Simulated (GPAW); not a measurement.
Crystal: NbRu3.

```
Ru Nb
1.0
     3.88511    0.00000    0.00000
     0.00000    3.88511    0.00000
     0.00000    0.00000    3.88511
Ru Nb
3 1
Direct
  0.50000 0.00000 0.50000
  0.50000 0.50000 0.00000
  0.00000 0.50000 0.50000
  0.00000 0.00000 0.00000
```

The cell comes from a database or a generator and needn't be the stable form of this composition.

```yaml
Program: GPAW 26.7.0
Task: single point
Functional: PBEsol
Potentials_or_basis: PAW data sets generated in the run's folder for this functional
Cutoff: 600 eV
Basis: pw
k_mesh: 7 × 7 × 7
Occupations: fermi-dirac, width 0.05 eV
Spin: no spin polarisation
```

On this cell: pressure -8.1 GPa; largest force zero by symmetry; band gap on the k mesh none (metal or under the smearing width).

The same run follows on a disturbed copy (atoms moved at random, drawn with an rms of 0.05 Å):

```xyz
4
Lattice="3.8851 0.0000 0.0000 0.0000 3.8851 0.0000 0.0000 0.0000 3.8851" Properties=species:S:1:pos:R:3 pbc="T T T"
Ru    1.9348   -0.0030    1.9360
Ru    1.9630    1.9717   -0.0410
Ru   -0.0230    1.9328    1.9018
Nb    0.0051   -0.0873   -0.0118
```

Q: What does the disturbed cell give?

A: The energy (extrapolated to zero smearing) moves by +12.4 meV/atom; pressure -7.4 GPa; largest force 0.717 eV/Å; band gap on the k mesh none (metal or under the smearing width).

Forces on the atoms (eV/Å):
```
Ru   0.027  0.112 -0.189
Ru  -0.252 -0.603  0.119
Ru   0.205 -0.221  0.155
Nb   0.020  0.712 -0.086
```

Stress tensor (GPa, compression positive):
```
-7.41  0.21 -0.02
 0.21 -7.40 -0.33
-0.02 -0.33 -7.41
```

Of two timed runs behind this (PBEsol single point; inputs of 4 atoms), the shorter took 53 s of wall time and the longer 7.1 min, on one thread of Intel Xeon Platinum 8259CL (Skylake/Cascade Lake). The hosts were shared with other jobs.
